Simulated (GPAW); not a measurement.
# TiRh3 (Pm-3m) in GPAW: reference runs

Reference runs on TiRh3: the cell as given and a disturbed copy.

All numbers are computed with GPAW 26.7.0; they aren't measurements. Logs are shortened: lines on timing, memory, paths and dates and some standing lists are left out, and cuts for length are marked. The log counts tension as positive stress, the text compression.

**1. The structure**

Symmetry: Pm-3m, No. 221, cubic system. Conventional cell: a = 3.822 Å, b = 3.822 Å, c = 3.822 Å, α = 90.00°, β = 90.00°, γ = 90.00°. Around Rh (site symmetry 4/mmm) lie 8 Rh at 2.70 Å and 4 Ti at 2.70 Å. Ti (site symmetry m-3m) is surrounded by 12 Rh at 2.70 Å.

**2. Single point, PBEsol**

Input file run.py:

```python
from ase import Atoms
from ase.dft.bandgap import bandgap
from ase.io import write
from ase.units import GPa
from gpaw import GPAW, PW, setup_paths

setup_paths.insert(0, '.')

atoms = Atoms(['Rh', 'Rh', 'Rh', 'Ti'],
              cell=[[3.822, 0.0, 0.0],
                    [0.0, 3.822, 0.0],
                    [0.0, 0.0, 3.822]],
              scaled_positions=[[0.5, 0.5, 0.0],
                                [0.5, 0.0, 0.5],
                                [0.0, 0.5, 0.5],
                                [0.0, 0.0, 0.0]],
              pbc=True)

calc = GPAW(mode=PW(600),
            xc='PBEsol',
            kpts={'size': (7, 7, 7), 'gamma': True},
            occupations={'name': 'fermi-dirac', 'width': 0.05},
            nbands=50,
            convergence={'density': 1e-05, 'energy': 1e-05},
            maxiter=150,
            txt='gpaw.txt')
atoms.calc = calc
energy = atoms.get_potential_energy()
forces = atoms.get_forces()
stress = atoms.get_stress()
calc.write('gs.gpw')
write('result.traj', atoms)
print(f'Energy: {energy:.6f} eV')
print('Forces (eV/A):')
print(forces.round(4))
print('Stress (GPa):', (stress / GPa).round(3))
print('Fermi level:', round(calc.get_fermi_level(), 4), 'eV')
print(f'Gap: {bandgap(calc)[0]:.4f} eV, direct: {bandgap(calc, direct=True)[0]:.4f} eV')
```

Potentials or basis: PAW data sets generated in the run's folder for this functional, pw.

On the command line:

```
gpaw-setup -f PBEsol Rh Ti
OMP_NUM_THREADS=1 python run.py
```

gpaw.txt:

```text
__  _  _
 | _ |_)|_||  |
 |__||  | ||/\| - 26.7.0

Input parameters:
  mode=PW(ecut=600.0),
  convergence={'density': 1e-05, 'energy': 1e-05},
  kpts=MonkhorstPack(size=(7, 7, 7), gamma=True),
  maxiter=150,
  nbands=50,
  occupations=Occupations(name='fermi-dirac', width=0.05),
  xc=XC(name='PBEsol')

Diagonalizing LCAO Hamiltonian
Converting LCAO to pw mode
   .--------.
  /|        |
 * |        |
 |Rh        |
 | |  Rh    |
 | .--------.
 |/    Rh  /
 Ti-------*

Atoms  # Å, Bohr magnetons
|   | symbol |        x |        y |        z |    initial magnetic moments |
|---|--------|----------|----------|----------|-----------------------------|
| 0 |     Rh | 1.911000 | 1.911000 | 0.000000 | ( 0.0000,  0.0000,  0.0000) |
| 1 |     Rh | 1.911000 | 0.000000 | 1.911000 | ( 0.0000,  0.0000,  0.0000) |
| 2 |     Rh | 0.000000 | 1.911000 | 1.911000 | ( 0.0000,  0.0000,  0.0000) |
| 3 |     Ti | 0.000000 | 0.000000 | 0.000000 | ( 0.0000,  0.0000,  0.0000) |

Unit cell  # Å
| periodic |        x |        y |        z |  lengths |    angles |
|----------|----------|----------|----------|----------|-----------|
|      yes | 3.822000 | 0.000000 | 0.000000 | 3.822000 | 90.000000 |
|      yes | 0.000000 | 3.822000 | 0.000000 | 3.822000 | 90.000000 |
|      yes | 0.000000 | 0.000000 | 3.822000 | 3.822000 | 90.000000 |

Number of symmetries: 48
Symmetry operations  # r_c * U_cc + t_c -> r_c
|    | kind |            matrix            |
|----|------|------------------------------|
|  0 |  E   |  1, 0, 0,  0, 1, 0,  0, 0, 1 |
|  1 |  σ   |  1, 0, 0,  0, 1, 0,  0, 0,-1 |
|  2 |  σ   |  1, 0, 0,  0, 0, 1,  0, 1, 0 |
|  3 |  C4  |  1, 0, 0,  0, 0, 1,  0,-1, 0 |
|  4 |  C4  |  1, 0, 0,  0, 0,-1,  0, 1, 0 |
|  5 |  σ   |  1, 0, 0,  0, 0,-1,  0,-1, 0 |
|  6 |  σ   |  1, 0, 0,  0,-1, 0,  0, 0, 1 |
|  7 |  C2  |  1, 0, 0,  0,-1, 0,  0, 0,-1 |
|  8 |  σ   |  0, 1, 0,  1, 0, 0,  0, 0, 1 |
|  9 |  C2  |  0, 1, 0,  1, 0, 0,  0, 0,-1 |
| 10 |  C3  |  0, 1, 0,  0, 0, 1,  1, 0, 0 |
| 11 |  S6  |  0, 1, 0,  0, 0, 1, -1, 0, 0 |
| 12 |  S6  |  0, 1, 0,  0, 0,-1,  1, 0, 0 |
| 13 |  C3  |  0, 1, 0,  0, 0,-1, -1, 0, 0 |
| 14 |  C4  |  0, 1, 0, -1, 0, 0,  0, 0, 1 |
| 15 |  S4  |  0, 1, 0, -1, 0, 0,  0, 0,-1 |
| 16 |  C3  |  0, 0, 1,  1, 0, 0,  0, 1, 0 |
| 17 |  S6  |  0, 0, 1,  1, 0, 0,  0,-1, 0 |
| 18 |  σ   |  0, 0, 1,  0, 1, 0,  1, 0, 0 |
| 19 |  C4  |  0, 0, 1,  0, 1, 0, -1, 0, 0 |
| 20 |  C2  |  0, 0, 1,  0,-1, 0,  1, 0, 0 |
| 21 |  S4  |  0, 0, 1,  0,-1, 0, -1, 0, 0 |
| 22 |  S6  |  0, 0, 1, -1, 0, 0,  0, 1, 0 |
| 23 |  C3  |  0, 0, 1, -1, 0, 0,  0,-1, 0 |
| 24 |  S6  |  0, 0,-1,  1, 0, 0,  0, 1, 0 |
| 25 |  C3  |  0, 0,-1,  1, 0, 0,  0,-1, 0 |
| 26 |  C4  |  0, 0,-1,  0, 1, 0,  1, 0, 0 |
| 27 |  σ   |  0, 0,-1,  0, 1, 0, -1, 0, 0 |
| 28 |  S4  |  0, 0,-1,  0,-1, 0,  1, 0, 0 |
| 29 |  C2  |  0, 0,-1,  0,-1, 0, -1, 0, 0 |
| 30 |  C3  |  0, 0,-1, -1, 0, 0,  0, 1, 0 |
| 31 |  S6  |  0, 0,-1, -1, 0, 0,  0,-1, 0 |
| 32 |  C4  |  0,-1, 0,  1, 0, 0,  0, 0, 1 |
| 33 |  S4  |  0,-1, 0,  1, 0, 0,  0, 0,-1 |
| 34 |  S6  |  0,-1, 0,  0, 0, 1,  1, 0, 0 |
| 35 |  C3  |  0,-1, 0,  0, 0, 1, -1, 0, 0 |
| 36 |  C3  |  0,-1, 0,  0, 0,-1,  1, 0, 0 |
| 37 |  S6  |  0,-1, 0,  0, 0,-1, -1, 0, 0 |
| 38 |  σ   |  0,-1, 0, -1, 0, 0,  0, 0, 1 |
| 39 |  C2  |  0,-1, 0, -1, 0, 0,  0, 0,-1 |
| 40 |  σ   | -1, 0, 0,  0, 1, 0,  0, 0, 1 |
| 41 |  C2  | -1, 0, 0,  0, 1, 0,  0, 0,-1 |
[... 74 lines left out ...]
    |    s |        |      22.889 |    1.270 |
    |    d |        |      21.257 |    1.244 |

    Using partial waves for Rh as LCAO basis

  Ti:
    name:    Titanium
    Z:       22.0
    valence: 12
    core:    10
    charge:  0.0  # [|e|]
    compensation charges:
      type: gauss
      rc: 0.38  # [Å]
      lmax: 2
    cutoffs:
      filter: 2.23  # [Å]
      core: 1.02  # [Å]
    projectors
    | kind |    occ | energy [eV] | rcut [Å] |
    |------|--------|-------------|----------|
    |   3s |  2.000 |     -62.441 |    1.270 |
    |   4s |  2.000 |      -4.477 |    1.270 |
    |   3p |  6.000 |     -38.776 |    1.058 |
    |   4p |  0.000 |      -1.449 |    1.058 |
    |   3d |  2.000 |      -4.275 |    1.058 |
    |    d |        |      22.937 |    1.058 |

    Using partial waves for Ti as LCAO basis

Reference energy: -413406.731986  # eV

eigensolver:
  PPCG
  Converge bands: occupied
  niter=2

density mixing:
  MSR1-Mixer
  Pratt-step length: 0.05
  Maximum mixing coefficient: 0.75
  Old densities: 10
  SVD Regularization: 0.005
  Good broyden scale: 1.0
  Trust region scale: 1.0
  Backstep threshold: 4.0
  History deletion threshold: 6.0
  Fourier metric: weight=20.0, sigma=0.015

occupation numbers:
  Fermi-Dirac:
    width: 0.0500  # eV

poisson solver:
  ecut: 4800.0  # eV

xc functional:
  name: PBEsol with 2 nearest neighbor stencil

convergence criteria:
- Maximum integral of absolute [dens]ity change: 1e-05 electrons / valence electron
- Maximum [total energy] change in last 3 cyles: 1e-05 eV / valence electron
- Maximum integral of absolute [eigenst]ate change: 4e-08 eV^2 / valence electron
maximum number of iterations: 150

SCF iterations
|iter     | |      energy | eigst |  dens |
|---------|-|-------------|-------|-------|
|iter:   1| |  -37.239871 | +0.35 |       |
|iter:   2| |  -36.317109 | -1.69 | -1.03 |
|iter:   3| |  -34.567368 | -1.46 | -1.11 |
|iter:   4| |  -34.264587 | -2.02 | -1.42 |
|iter:   5| |  -34.213783 | -2.69 | -1.91 |
|iter:   6| |  -34.209838 | -2.60 | -2.27 |
|iter:   7| |  -34.210160 | -4.19 | -2.89 |
|iter:   8| |  -34.210298c| -4.81 | -3.43 |
|iter:   9| |  -34.210351c| -5.43 | -3.69 |
|iter:  10| |  -34.210357c| -6.30 | -4.52 |
|iter:  11| |  -34.210358c| -7.01 | -5.29c|
|iter:  12| |  -34.210358c| -7.74c| -5.87c|

Converged in 12 steps
Energy contributions relative to reference atoms: (reference = -413406.731986)

Energy contributions:
  Kinetic:         -11.381855
  Coulomb:           2.452436
  Zero:             -0.074765
  External:          0.000000
  Xc:              -25.189339
  Entropy:          -0.033671
  Spinorbit:         0.000000
  ----------------------------
  Free energy:     -34.227193
  Extrapolated:    -34.210358

dipole moment: (-23.844014, -23.844014, -23.844014)  # |e|*Ang

Fermi level: 11.071
Eigenvalues  # (at kpt = [0.000, 0.000, 0.000])
| band index |      eig [eV] | occ [0-2] |
|------------|---------------|-----------|
|          0 |       -45.597 |     2.000 |
|        ... |               |           |
|         17 |         6.013 |     2.000 |
|         18 |         6.013 |     2.000 |
|         19 |         6.013 |     2.000 |
|         20 |         9.027 |     2.000 |
|         21 |         9.027 |     2.000 |
|         22 |         9.027 |     2.000 |
[... 8 lines left out ...]
|         31 |        14.429 |     0.000 |
|         32 |        14.429 |     0.000 |
|        ... |               |           |
|         49 |        33.228 |     0.000 |

No gap
No difference between direct/indirect transitions

Forces  # eV/Ang
|        x |        y |        z |
|----------|----------|----------|
| -0.00000 | -0.00000 |  0.00000 |  # Rh   0
|  0.00000 |  0.00000 |  0.00000 |  # Rh   1
| -0.00000 |  0.00000 |  0.00000 |  # Rh   2
| -0.00000 |  0.00000 | -0.00000 |  # Ti   3

Stress tensor  # eV/Ang^3
|        x |        y |        z |
|----------|----------|----------|
| 0.017202 | 0.000000 | 0.000000 |
| 0.000000 | 0.017202 | 0.000000 |
| 0.000000 | 0.000000 | 0.017202 |

# Writing to gs.gpw (mode='')
```

It took 46 s on 1 thread of Arm Neoverse V2, shared host; peak memory 0.2 GiB.

What came out:

```yaml
Free_energy: -34.2272 eV
Pressure: -2.8 GPa
Band_gap_on_the_k_mesh: none (metal or under the smearing width)
```

Levels at points of the mesh, in eV from the Fermi level:
```csv
k point,band 25,band 26,band 27,band 28,band 29,band 30,band 31,band 32
"(0.00, 0.00, 0.00)",-0.18,0.84,1.33,1.33,1.33,2.69,2.69,3.36
```

**3. Single point, PBEsol (atoms moved at random, drawn with an rms of 0.05 Å)**

Edit run.py of step 2 so:

```diff
@@ -12,6 +12,6 @@
                     [0.0, 0.0, 3.822]],
-              scaled_positions=[[0.5, 0.5, 0.0],
-                                [0.5, 0.0, 0.5],
-                                [0.0, 0.5, 0.5],
-                                [0.0, 0.0, 0.0]],
+              scaled_positions=[[0.501162, 0.487362, 0.001749],
+                                [0.496457, 0.00331, 0.49787],
+                                [-0.007328, 0.494975, 0.503358],
+                                [-0.002426, -0.002737, 0.004074]],
               pbc=True)
```

Potentials or basis: PAW data sets generated in the run's folder for this functional, pw.

On the command line:

```
gpaw-setup -f PBEsol Rh Ti
OMP_NUM_THREADS=1 python run.py
```

It took 6.1 min on 1 thread of Arm Neoverse V2, shared host; peak memory 0.48 GiB.

It converged, with:

- Free energy: -34.2072 eV
- Pressure: -2.5 GPa
- Largest force: 0.520 eV/Å
- Band gap on the k mesh: none (metal or under the smearing width)

Forces on the atoms (eV/Å):
```
Rh  -0.221  0.436 -0.040
Rh  -0.042 -0.493  0.158
Rh   0.256  0.143 -0.054
Ti   0.007 -0.086 -0.064
```

Stress tensor (GPa, compression positive):
```
-2.51  0.02 -0.03
 0.02 -2.52 -0.16
-0.03 -0.16 -2.44
```

Levels at points of the mesh, in eV from the Fermi level:
| k point | band 26 | band 27 | band 28 | band 29 | band 30 | band 31 | band 32 | band 33 |
| --- | --- | --- | --- | --- | --- | --- | --- | --- |
| (0.00, 0.00, 0.00) | 0.84 | 1.31 | 1.32 | 1.32 | 2.68 | 2.69 | 3.36 | 3.36 |
